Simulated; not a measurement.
**AlSb: how the settings move a single-point run**

How sensitive is a single-point run of AlSb to its settings? A reference run comes first, then one run with altered input.

Computed with an electronic-structure code (reference: DFT, PBE, all-electron LAPW, scalar-relativistic, unless a step's input says otherwise).

**1. The starting structure**

The structure is cubic, space group F-43m (No. 216). Conventional cell: a = 6.126 Å, b = 6.126 Å, c = 6.126 Å, α = 90.00°, β = 90.00°, γ = 90.00°. Al (site symmetry -43m) is surrounded by 4 Sb at 2.65 Å. Sb (site symmetry -43m) is surrounded by 4 Al at 2.65 Å.

As a file:

```xyz
2
Lattice="0.0000 3.0630 3.0630 3.0630 0.0000 3.0630 3.0630 3.0630 0.0000" Properties=species:S:1:pos:R:3 pbc="T T T"
Al    4.5945    4.5945    4.5945
Sb    0.0000    0.0000    0.0000
```

**2. The reference run**

Input file input.yaml:

```yaml
crystal:
  lattice:
    - [0.0, 3.063, 3.063]
    - [3.063, 0.0, 3.063]
    - [3.063, 3.063, 0.0]
  atoms:
    - { symbol: Al, position: [0.75, 0.75, 0.75] }
    - { symbol: Sb, position: [0.0, 0.0, 0.0] }
kpoints:
  mp_grid: { grid: [9, 9, 9] }
  band_path:
    path:
      - [0.0, 0.0, 0.0]
      - [-0.5, -0.5, 0.0]
      - [-0.375, -0.375, 0.25]
      - [-0.375, 0.0, 0.375]
      - [0.0, 0.0, 0.0]
      - [0.0, 0.0, 0.5]
      - [-0.5, -0.25, 0.25]
      - [-0.5, -0.5, 0.0]
    npoints: 5
scf:
  occupations: { method: fermi_dirac, width: 0.05 }
hamiltonian:
  xc: pbe
  pseudopotentials: { kind: all_electron, lapw: { basis_error: 0.00025 } }
output:
  forces: true
  stress: true
  eigenvalues: true
```

Command:

```sh
$ dft run input.yaml --threads 1 --pin off --max-ram 2048MiB --backend cpu --events-out ev --progress --plain --runs-dir out
```

The main lines of its log:

```text
[...]
Basis set: ecut = 268.28382103263255 eV, 537 PW (Γ), exchange–correlation at level 2
[...]
k-points: 35 of 729 (time reversal used)
[...]
SCF iter   1: F=—  HF=-182976.116291 eV  |F-HF|=—  |Δ(HF+E_count)|=         —  Δρ=2.50e-2  dr2=4.73e-1  ethr=1.39e-3  ⟨swp⟩=2.0  Hψ=5004  notcnv=0
preconditioner: auto → none  [insulator: Δε(μ)=1.400 eV  Ē_g=8.798 eV  σ=0.050 eV  W_gap=1.00  n_scr=14 (ndim 8)  ℏωp=13.9 eV  f_vac=0.022  D(μ)=0.00/eV (n_scr^D=0)  ε∞_Penn≈3.5]
SCF iter   2: F=—  HF=-182976.046102 eV  |F-HF|=—  |Δ(HF+E_count)|=   7.02e-2  Δρ=1.08e-2  dr2=7.39e-2  ethr=1.39e-3  ⟨swp⟩=2.0  Hψ=2153  notcnv=0
[...]
SCF iter   6: F=—  HF=-182976.040854 eV  |F-HF|=—  |Δ(HF+E_count)|=   5.59e-6  Δρ=1.77e-5  dr2=1.54e-7  ethr=8.61e-9  ⟨swp⟩=3.0  Hψ=2153  notcnv=0
SCF iter   7: F=-182976.040855 eV  HF=-182976.040855 eV  |F-HF|=1.32e-8  |Δ(HF+E_count)|=   4.56e-7  Δρ=3.30e-6  dr2=6.64e-9  ethr=4.54e-10  ⟨swp⟩=3.0  Hψ=2153  notcnv=0
[...]
SCF converged after 7 iterations
Free energy (F): -182976.040855 eV
[...]
E sigma→0 (E₀):  -182976.040855 eV
[...]
Fermi energy:    8.810753 eV
[...]
  P = ⅓ Tr σ = 2.6285 GPa (26.285 kbar)
[...]
```

It took 16 s on 1 thread of Arm Neoverse V2, shared host; peak memory 0.32 GiB.

**3. Changing settings: mp_grid.grid [11, 11, 11], accuracy medium**

input.yaml, as its differences from that of step 2:

```diff
@@ -9,3 +9,3 @@
 kpoints:
-  mp_grid: { grid: [9, 9, 9] }
+  mp_grid: { grid: [11, 11, 11] }
   band_path:
@@ -30 +30,2 @@
   eigenvalues: true
+accuracy: medium
```

Command:

```sh
$ dft run input.yaml --threads 1 --pin off --max-ram 2048MiB --backend cpu --events-out ev --progress --plain --runs-dir out
```

The log of the run:

```text
LAPW: plane waves up to 8.391 Å⁻¹, error target 2.5e-4 eV per atom; small_component_spin mean_spin; Al in spheres of 1.200 Å, 11 of its electrons in bands, Dirac shells []; Sb in spheres of 1.452 Å, 23 of its electrons in bands, Dirac shells []
Engine: dft
Pseudopotentials: kind: all_electron
Pseudopotential: Al, LAPW, valence charge 11, Koelling and Harmon's equation, gaussian nucleus
Pseudopotential: Sb, LAPW, valence charge 23, Koelling and Harmon's equation, gaussian nucleus
Functional definition: PBE
  parameter kappa = 0.804
  parameter beta = 0.06672455060314922
  exchange = pbe_x(kappa = kappa, mu = beta*pi^2/3)
  correlation = pbe_c(beta = beta)
Crystal: 2 atoms, lattice volume = 57.474 Å³
Basis set: ecut = 268.28382103263255 eV, 537 PW (Γ), exchange–correlation at level 2
Bands: 21, of which v1, the nominal top of the filled ones, is band 17 counted from 1 (16 counted from 0)
Symmetry: 24 space group operations
Space group: F-43m (ITA 216), of the structure as read, at distance tolerance 3.9e-5 Å
k-points: 56 of 1331 (time reversal used)
Non-local potential: Al, projectors of the file, none
Non-local potential: Sb, projectors of the file, none
Initial density: superposition of atomic densities (chi_scale 0.1, normalization cell, long waves kept (reshape's long-wave potential 0.00 eV rms))
Initial wavefunctions: plane waves of lowest kinetic energy (no species holds an atomic orbital)
Functional: x = pbe(κ = 0.804, μ = 0.2195149727645171), c = pbe(β = 0.06672455060314922)
iter 1 solved again at ethr=1.38e-3 eV; its pass at ethr=1.00e-1 eV (dr2=4.71e-1 eV) is discarded
SCF iter   1: F=—  HF=-182976.116991 eV  |F-HF|=—  |Δ(HF+E_count)|=         —  Δρ=2.50e-2  dr2=4.72e-1  ethr=1.38e-3  ⟨swp⟩=2.0  Hψ=8018  notcnv=0
preconditioner: auto → none  [insulator: Δε(μ)=1.403 eV  Ē_g=8.799 eV  σ=0.050 eV  W_gap=1.00  n_scr=14 (ndim 8)  ℏωp=13.9 eV  f_vac=0.022  D(μ)=0.00/eV (n_scr^D=0)  ε∞_Penn≈3.5]
SCF iter   2: F=—  HF=-182976.046952 eV  |F-HF|=—  |Δ(HF+E_count)|=   7.00e-2  Δρ=1.08e-2  dr2=7.38e-2  ethr=1.38e-3  ⟨swp⟩=2.0  Hψ=3449  notcnv=0
iter 3 solved again at ethr=1.06e-5 eV; its pass at ethr=2.17e-4 eV (dr2=3.61e-3 eV) is discarded
SCF iter   3: F=—  HF=-182976.042724 eV  |F-HF|=—  |Δ(HF+E_count)|=   4.23e-3  Δρ=1.89e-3  dr2=3.65e-3  ethr=1.06e-5  ⟨swp⟩=2.0  Hψ=5857  notcnv=0
SCF iter   4: F=—  HF=-182976.041645 eV  |F-HF|=—  |Δ(HF+E_count)|=         —  Δρ=3.71e-4  dr2=4.74e-5  ethr=1.06e-5  ⟨swp⟩=2.0  Hψ=3225  notcnv=0
the basis was enlarged: its passes take 524.9 KiB over the memory plan, 1 of 1 planned eigensolver slots
SCF iter   5: F=—  HF=-182976.041703 eV  |F-HF|=—  |Δ(HF+E_count)|=   5.79e-5  Δρ=7.88e-5  dr2=2.92e-6  ethr=1.39e-7  ⟨swp⟩=3.0  Hψ=3438  notcnv=0
SCF iter   6: F=—  HF=-182976.041709 eV  |F-HF|=—  |Δ(HF+E_count)|=   5.57e-6  Δρ=1.77e-5  dr2=1.54e-7  ethr=8.60e-9  ⟨swp⟩=3.0  Hψ=3452  notcnv=0
SCF iter   7: F=-182976.041709 eV  HF=-182976.041709 eV  |F-HF|=1.32e-8  |Δ(HF+E_count)|=   4.55e-7  Δρ=3.30e-6  dr2=6.64e-9  ethr=4.54e-10  ⟨swp⟩=3.0  Hψ=3452  notcnv=0
SCF 1 converged in 7 iterations: F = -182976.041709 eV  dr2 = 6.64e-9
NSCF: frozen V_eff on 36 k-points
SCF converged after 7 iterations
Free energy (F): -182976.041709 eV
Harris-Foulkes:  -182976.041709 eV  (|F-HF|=1.32e-8)
Internal energy: -182976.041709 eV  (E = F + TS)
E sigma→0 (E₀):  -182976.041709 eV
Entropy (-TS):   -0.000000 eV (-0.000 meV/atom)
Fermi energy:    8.816986 eV
--- Per-component energies (eV) ---
  E_band       = -1497.542494
  E_kinetic    = 192495.165825
  E_xc         = -5150.899987
  E_electrostatic = -370320.307547  (all electrons and nuclei)
  E_smearing   = -0.000000  (= −TS)
  E_closure    = 0.000000  (closes the sum)
  E_atoms      = -182967.847405  (free atoms, spherical and without spin; not in F)
  Σ components = -182976.041709   (vs F -182976.041709, Δ=0.00e0)
  Basis errors (estimates in eV, not in F): energy 1.1e-4 per atom: plane waves 9.9e-5 (5.9e-5 summed), levels above the bands 2.2e-49, relativity 4.6e-9, radial functions 1.2e-5, core shells 4.4e-9; eigenvalues (radial functions only) 3.0e-7; not estimated: angular momenta, meshes, grids; target (lapw.basis_error) 2.5e-4; muffin-tin radii Al 1.200 Å, Sb 1.452 Å
--- Forces (eV/Å), atoms counted from 1 ---
  atom   1  Al     0.00000000     0.00000000    -0.00000000
  atom   2  Sb    -0.00000000    -0.00000000    -0.00000000
  max |Σ_I F_I| component: 1.96e-17 eV/Å
--- Stress (GPa, compression-positive) ---
        2.630196      -0.000000      -0.000000
       -0.000000       2.630196       0.000000
       -0.000000       0.000000       2.630196
  P = ⅓ Tr σ = 2.6302 GPa (26.302 kbar)
--- Band table (eV; the first three rows and the last of 56) ---
  k-point 0: bands = ["-135.1603", "-95.0702", "-88.1297", "-88.1297", "-88.1297", "-56.5328", "-56.5328", "-56.5328", "-19.9684", "-19.9684", "-19.9684", "-19.9468", "-19.9468", "-2.5403", "8.2220", "8.2220", "8.2220", "9.8733", "11.3465", "11.3465", "11.3465"]
  k-point 1: bands = ["-135.1603", "-95.0702", "-88.1297", "-88.1297", "-88.1297", "-56.5328", "-56.5328", "-56.5328", "-19.9683", "-19.9681", "-19.9681", "-19.9468", "-19.9468", "-2.4633", "7.3059", "8.1149", "8.1149", "10.3212", "11.5117", "11.5117", "11.6566"]
  k-point 2: bands = ["-135.1603", "-95.0702", "-88.1297", "-88.1297", "-88.1297", "-56.5328", "-56.5328", "-56.5328", "-19.9681", "-19.9675", "-19.9675", "-19.9467", "-19.9467", "-2.2392", "5.9031", "7.8725", "7.8725", "10.2381", "11.8533", "11.8533", "12.8418"]
  k-point 55: bands = ["-135.1603", "-95.0702", "-88.1297", "-88.1297", "-88.1297", "-56.5329", "-56.5329", "-56.5328", "-19.9678", "-19.9654", "-19.9622", "-19.9475", "-19.9452", "-0.5295", "2.9437", "5.0450", "5.6781", "11.5846", "12.7828", "13.1295", "13.4271"]
```

Run time: 24 s. Hardware: 1 thread of Arm Neoverse V2, shared host; peak memory 0.36 GiB.

Changing the k-point mesh and accuracy level leaves the energy as it was (-0.4 meV/atom). Cost: 24 s against 16 s.

**4. Comparison**

| run | ending | energy change | pressure (GPa) | gap (eV) | force (eV/Å) | cycles | time |
| --- | --- | --- | --- | --- | --- | --- | --- |
| reference | converged | 0 | 2.6 | 1.20 | 0.00 | 7 | 16 s |
| 1: mp_grid.grid [11, 11, 11], accuracy medium | converged | -0.4 meV/atom | 2.6 | 1.20 | 0.00 | 7 | 24 s |

Residual by cycle in the longest SCF loop of each run; runs are numbered as in the table. The quantity is the density residual dr2, in eV.

| cycle | reference | run 1 |
| --- | --- | --- |
| 1 | 0.473 | 0.472 |
| 2 | 0.0739 | 0.0738 |
| 3 | 0.00366 | 0.00365 |
| 4 | 4.8e-5 | 4.7e-5 |
| 5 | 2.9e-6 | 2.9e-6 |
| 6 | 1.5e-7 | 1.5e-7 |
| 7 | 6.6e-9 | 6.6e-9 |

Changing the k-point mesh and accuracy level leaves the energy as it was (-0.4 meV/atom). Cost: 24 s against 16 s.
